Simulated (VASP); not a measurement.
# NbB2 (P6/mmm) in VASP: single point with PBEsol

Aim: the single point of NbB2 with PBEsol.

Program: VASP 6.6.1. These are calculated values, not measurements. Logs are shortened: lines on timing, memory, paths and dates and some standing lists are left out, and cuts for length are marked.

## 1. The structure

It takes space group P6/mmm (No. 191, hexagonal). The conventional cell has a = 3.094 Å, b = 3.094 Å, c = 3.293 Å, α = 90.00°, β = 90.00°, γ = 120.00°. Around Nb (site symmetry 6/mmm) lie 12 B at 2.43 Å. Around B (site symmetry -6m2) lie 3 B at 1.79 Å.

## 2. Single point, PBEsol

Contents of INCAR:

```
  PREC = Accurate
  ENCUT = 520
  EDIFF = 1E-7
  ISMEAR = -1
  SIGMA = 0.1
  LREAL = False
  LASPH = True
  NELM = 100
  ALGO = Normal
  ISIF = 2
  LWAVE = False
  LCHARG = False
  GGA = PS
  NBANDS = 16
```

Contents of KPOINTS:

```
Automatic mesh
0
Gamma
  12 12 10
```

Contents of POSCAR:

```
NbB2
1.0
    3.0943497273      0.0000000000      0.0000000000
   -1.5471748636      2.6797854720      0.0000000000
    0.0000000000      0.0000000000      3.2926570445
Nb B
1 2
Direct
    0.0000000000      0.0000000000      0.0000000000
    0.3333333333      0.6666666667      0.5000000000
    0.6666666667      0.3333333333      0.5000000000
```

Potentials or basis: VASP PAW PBE potentials, release 64 (Nb_sv, B).

Command:

```console
cat potpaw_PBE.64/Nb_sv/POTCAR potpaw_PBE.64/B/POTCAR > POTCAR
mpirun -np 1 vasp_std > vasp.out
```

OUTCAR:

```text
PREC = Accurate
   ENCUT = 520
   EDIFF = 1E-7
   ISMEAR = -1
   LREAL = False
   LASPH = True
   NELM = 100
   ISIF = 2
   GGA = PS

 ion  position               nearest neighbor table
   1  0.000  0.000  0.000-   2 2.43   3 2.43   2 2.43   3 2.43   2 2.43   2 2.43   3 2.43   3 2.43
                             3 2.43   3 2.43   2 2.43   2 2.43
   2  0.333  0.667  0.500-   3 1.79   3 1.79   3 1.79   1 2.43   1 2.43   1 2.43   1 2.43   1 2.43
                             1 2.43
   3  0.667  0.333  0.500-   2 1.79   2 1.79   2 1.79   1 2.43   1 2.43   1 2.43   1 2.43   1 2.43
                             1 2.43

  LATTYP: Found a hexagonal cell.
 ALAT       =     3.0943497273
 C/A-ratio  =     1.0640869115

  Lattice vectors:

 A1 = (   3.0943497273,   0.0000000000,   0.0000000000)
 A2 = (  -1.5471748636,   2.6797854720,   0.0000000000)
 A3 = (   0.0000000000,   0.0000000000,   3.2926570445)

Analysis of symmetry for initial positions (statically):
=====================================================================
 Subroutine PRICEL returns:
 Original cell was already a primitive cell.

 Routine SETGRP: Setting up the symmetry group for a
 hexagonal supercell.

 Subroutine GETGRP returns: Found 24 space group operations
 (whereof 24 operations were pure point group operations)
 out of a pool of 24 trial point group operations.

The static configuration has the point symmetry D_6h.

Analysis of symmetry for dynamics (positions and initial velocities):
=====================================================================
 Subroutine PRICEL returns:
 Original cell was already a primitive cell.

 Routine SETGRP: Setting up the symmetry group for a
 hexagonal supercell.

 Subroutine GETGRP returns: Found 24 space group operations
 (whereof 24 operations were pure point group operations)
 out of a pool of 24 trial point group operations.

The dynamic configuration has the point symmetry D_6h.

 Subroutine INISYM returns: Found 24 space group operations
 (whereof 24 operations are pure point group operations),
 and found     1 'primitive' translations

----------------------------------------------------------------------------------------

                                     Primitive cell

  volume of cell :      27.3033

  direct lattice vectors                    reciprocal lattice vectors
     3.094349727  0.000000000  0.000000000     0.323169676  0.186582100  0.000000000
[... 84 lines left out ...]
   LSORBIT =      F    spin-orbit coupling
   LASPH  =      T    aspherical Exc in radial PAW
   ENCUT  =  520.0 eV  38.22 Ry    6.18 a.u.   5.75  5.75  6.12*2*pi/ulx,y,z
   NELM   =    100;   NELMIN=  2; NELMDL= -5     # of ELM steps
   EDIFF  = 0.1E-06   stopping-criterion for ELM
   LREAL  =      F    real-space projection
   EDIFFG = 0.1E-05   stopping-criterion for IOM
   NSW    =      0    number of steps for IOM
   IBRION =     -1    ionic relax: 0-MD 1-quasi-New 2-CG
   NFREE  =      0    steps in history (QN), initial steepest desc. (CG)
   ISIF   =      2    stress and relaxation
   ISYM   =      2    0-nonsym 1-usesym 2-fastsym
   POTIM  = 0.5000    time-step for ionic-motion
   TEBEG  =    0.0;   TEEND  =   0.0 temperature during run
   PSTRESS=    0.0 pullay stress
   NELECT =      19.0000    total number of electrons
   NUPDOWN=      -1.0000    fix difference up-down
   EMIN   =  10.00;   EMAX   =-10.00  energy-range for DOS
   EFERMI =   0.00;   METHOD = LEGACY
   ISMEAR =    -1;   SIGMA  =   0.10  broadening in eV -4-tet -1-fermi 0-gaus
   EFERMI_NEDOS =   21; number of points for ismear=-14 and -15
   IALGO  =     38    algorithm
   IMIX   =      4    mixing-type and parameters
     AMIX     =   0.40;   BMIX     =  1.00
     AMIX_MAG =   1.60;   BMIX_MAG =  1.00
  volume/ion in A,a.u.               =       9.10        61.42
  Fermi-wavevector in a.u.,A,eV,Ry     =   1.450733  2.741487 28.635165  2.104625
  Thomas-Fermi vector in A             =   2.568311
   LORBIT       =      0    0 simple, 1 ext, 2 COOP (PROOUT), +10 PAW based schemes
   GGA     = PS    functional components
   LHFCALC =     F    Hartree Fock is set to
   AEXX    =    0.0000 exact exchange contribution
   IVDW    =     0    specifies the selected vdW correction
   LEPSILON=     F    determine dielectric tensor
   LRPA    =     F    only Hartree local field effects (RPA)
 non-spin polarized calculation
  energy-cutoff  :      520.00
  volume of cell :       27.30
 maximum number of plane-waves:       752
 NGX is ok and might be reduce to    24
   NGX = 11   NGY = 11   NGZ = 13

 number of electron      19.0000000 magnetization

 Free energy of the ion-electron system (eV)
  ---------------------------------------------------
  ext. energy  EPLUGINS =         0.00000000
  ---------------------------------------------------
  free energy    TOTEN  =       -27.42489428 eV

  energy without entropy =      -27.39388362  energy(sigma->0) =      -27.40938895

 E-fermi :  12.6350     XC(G=0): -13.2371

 val. band max:       12.5347444892   @ k =   0.1667   0.0000   0.3000
 cond. band min:      12.6405456569   @ k =   0.2500   0.1667   0.0000
 fundamental gap:      0.1058011676
 Fermi energy:        12.6349588537

 k-point     1 :       0.0000    0.0000    0.0000
  band No.  band energies     occupation
      1     -43.0085      2.00000
      2     -19.2181      2.00000
      3     -18.7659      2.00000
      4     -18.7659      2.00000
      5      -1.7212      2.00000
      6       8.2319      2.00000
[... 433 lines left out ...]
      3     -19.1524      2.00000
      4     -18.8969      2.00000
      5       0.4149      2.00000
      6       4.6862      2.00000
[... 8 lines left out ...]
     15      19.3818      0.00000
     16      22.4642      0.00000

 [... further k-points ...]
[... 5 lines left out ...]
  --------------------------------------------------------------------------------------
  -------------------------------------------------------------------------------------
  Total       -0.0163292     -0.0163292     -0.0610685     -0.0000000     -0.0000000      0.0000000
  in kB       -0.9582050     -0.9582050     -3.5835345     -0.0000000     -0.0000000      0.0000000
  external PRESSURE =      -1.8333148 kB  Pullay stress =       0.0000000 kB

 VOLUME and BASIS-vectors are now :
 -----------------------------------------------------------------------------
  energy-cutoff  :      520.00
  volume of cell :       27.30
      direct lattice vectors                 reciprocal lattice vectors
     3.094349727  0.000000000  0.000000000     0.323169676  0.186582100  0.000000000
    -1.547174864  2.679785472  0.000000000     0.000000000  0.373164199  0.000000000
     0.000000000  0.000000000  3.292657044     0.000000000  0.000000000  0.303706091

 POSITION                                       TOTAL-FORCE (eV/Angst)
 -----------------------------------------------------------------------------------
      0.00000      0.00000      0.00000         0.000000      0.000000      0.000000
     -0.00000      1.78652      1.64633        -0.000000     -0.000000      0.000000
      1.54717      0.89326      1.64633         0.000000      0.000000      0.000000
 -----------------------------------------------------------------------------------
    total drift:                               -0.000000      0.000000      0.000000

  FREE ENERGIE OF THE ION-ELECTRON SYSTEM (eV)
  ---------------------------------------------------
  free  energy   TOTEN  =       -27.4248942788 eV

  energy  without entropy=      -27.3938836245  energy(sigma->0) =      -27.40938895
```

stdout:

```text
POSCAR found type information on POSCAR NbB
 POSCAR found :  2 types and       3 ions
 scaLAPACK will be used
 -----------------------------------------------------------------------------
|                                                                             |
|                                                                             |
|     You enforced a specific xc type in the INCAR file but a different       |
|     I HOPE YOU KNOW WHAT YOU ARE DOING!                                     |
|                                                                             |
 -----------------------------------------------------------------------------

 LDA part: xc-table for (Slater+PW92), standard interpolation
 POSCAR, INCAR and KPOINTS ok, starting setup
 FFT: planning ... GRIDC
 FFT: planning ... GRID_SOFT
 FFT: planning ... GRID
 WAVECAR not read
 entering main loop
```

Run time: 15 s. Hardware: 1 thread of Intel Xeon 6975P-C (Granite Rapids), shared host; peak memory 0.16 GiB.

Results:

```
Free energy            : -27.4249 eV
Pressure               : -0.2 GPa
Band gap on the k mesh : none (metal or under the smearing width)
```

Caveat: the PAW data sets were made with another functional, which shifts forces and pressure a little.
